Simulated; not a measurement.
Computed with an electronic-structure code, not measured. Plane-wave DFT: an element X is put into a periodic supercell of the crystal below and the atoms relax. X is one of the candidates, and is told by the neutral defect's formation energy over the elements (uncorrected), its moments where the run had spin, and its relaxed neighbours, eight at most.

```
cell
1.0
     7.0769    0.0000    0.0000
    -3.5384    6.1287    0.0000
     0.0000    0.0000    5.3729
Al La
2 6
Direct
  0.6667 0.3333 0.7500
  0.3333 0.6667 0.2500
  0.1811 0.3623 0.7500
  0.6377 0.8189 0.7500
  0.1811 0.8189 0.7500
  0.8189 0.6377 0.2500
  0.3623 0.1811 0.2500
  0.8189 0.1811 0.2500
```

| quantity | value |
| --- | --- |
| host atoms in supercell | 24 |
| functional | PBEsol |
| wave cutoff | 420 eV |
| k mesh | 3, 3, 3 |
| k shift | 0, 0, 0 mesh steps |
| gaussian smearing | 0.05 eV |
| start displacement | 0.03 angstrom |
| electrons started on | no chosen atoms |
| candidate elements | Sc, Sr, Eu, Gd, Yb, Lu |
| found formation energy | 0.064 eV |
| found moment change of cell | 7.16 muB |
| found absolute moment of cell | 7.64 muB |
| found largest move from host sites | 0.102 angstrom |
| found added atom moment | 6.8 muB |

| supercell vector | supercell times a (host cell vectors) | supercell times b (host cell vectors) | supercell times c (host cell vectors) |
| --- | --- | --- | --- |
| A | 1 | 1 | -1 |
| B | 0 | -1 | -1 |
| C | -1 | 0 | -1 |

```csv
change element,change kind,change place a (host cell vectors),change place b (host cell vectors),change place c (host cell vectors)
X,on La,0.1811,0.3623,-1.25
```

| found neighbour element | found neighbour distance (angstrom) |
| --- | --- |
| La | 3.276 |
| La | 3.277 |
| Al | 3.287 |
| Al | 3.29 |
| La | 3.466 |
| La | 3.483 |
| La | 3.511 |
| Al | 3.517 |

Which element is X?

Eu.

Caveats: one random start near the defect, so other minima are possible; the supercell is small.

Wall times: PBEsol single point (24 atoms), 6.8 s; PBEsol cell relaxation (8 atoms), 24 s; PBEsol relaxation (24 atoms), 5.7 min. They ran on 8 threads of Arm Neoverse V2. Launch command: `dft run input.yaml --threads 8 --pin off --max-ram 14336MiB --backend cpu --events-out ev --progress --plain --runs-dir out`. Each time covers all that its run computed. The machines were shared, and the program was a development build.
